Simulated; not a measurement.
Wanted: the native input for a run.

```yaml
Task: band structure
Functional: r2SCAN
Potentials_or_basis: built-in PAW
Cutoff: "500 eV (not typed: the program's choice for these potentials)"
k_mesh: 10 × 10 × 5
Occupations: fermi-dirac, width 0.05 eV
Spin: no spin polarisation
Path: "[[\"G\", \"M\", \"K\", \"G\", \"A\", \"L\", \"H\", \"A\"], [\"L\", \"M\"], [\"K\", \"H\"]]"
Points_for_each_segment_of_the_path: 14
```

The system is AlGaN2.

```
Ga Al N
1.0
     3.14528    0.00000    0.00000
    -1.57264    2.72389    0.00000
     0.00000    0.00000    5.09689
Ga Al N
1 1 2
Direct
  0.66667 0.33333 0.49717
  0.00000 0.00000 0.99926
  0.00000 0.00000 0.62816
  0.66667 0.33333 0.11180
```

The cell comes from a database or a generator and needn't be the stable form of this composition.

The input as run:

input.yaml

```yaml
crystal:
  lattice:
    - [3.1452826441, 0.0, 0.0]
    - [-1.572641322, 2.7238946718, 0.0]
    - [0.0, 0.0, 5.09689373]
  atoms:
    - { symbol: Ga, position: [0.6666666667, 0.3333333333, 0.49717421] }
    - { symbol: Al, position: [0.0, 0.0, 0.99926377] }
    - { symbol: "N", position: [0.0, 0.0, 0.62815839] }
    - { symbol: "N", position: [0.6666666667, 0.3333333333, 0.11180364] }
hamiltonian:
  xc: r2scan
  pseudopotentials: { kind: paw }
kpoints:
  mp_grid: { grid: [10, 10, 5] }
  band_path:
    path:
      - [[0.0, 0.0, 0.0], [0.5, 0.0, 0.0], [0.3333333333, 0.3333333333, 0.0], [0.0, 0.0, 0.0], [0.0, 0.0, 0.5], [0.5, 0.0, 0.5], [0.3333333333, 0.3333333333, 0.5], [0.0, 0.0, 0.5]]
      - [[0.5, 0.0, 0.5], [0.5, 0.0, 0.0]]
      - [[0.3333333333, 0.3333333333, 0.0], [0.3333333333, 0.3333333333, 0.5]]
    npoints: 14
scf:
  occupations: { method: fermi_dirac, width: 0.05 }
  n_extra_bands: 10
output:
  forces: true
  stress: true
  eigenvalues: true
  fatbands: false
```

Potentials or basis: built-in PAW.

Run with:

```console
$ dft run input.yaml --threads 2 --pin off --max-ram 5632MiB --backend cpu --events-out ev --progress --plain --runs-dir out
```

Results of the run:

| Quantity | Value |
| --- | --- |
| Pressure | -0.4 GPa |
| Largest force | 0.081 eV/Å |
| Band gap on the k mesh | 3.37 eV, direct |
| Band gap along the path | 3.37 eV, direct |

Caveat: the PAW data sets come from PBE, with cores solved anew for the run's functional, which leaves a small shift of forces and pressure.

Wall time 13 s on 2 threads of Arm Neoverse V1, on a shared host, peak memory 0.46 GiB.
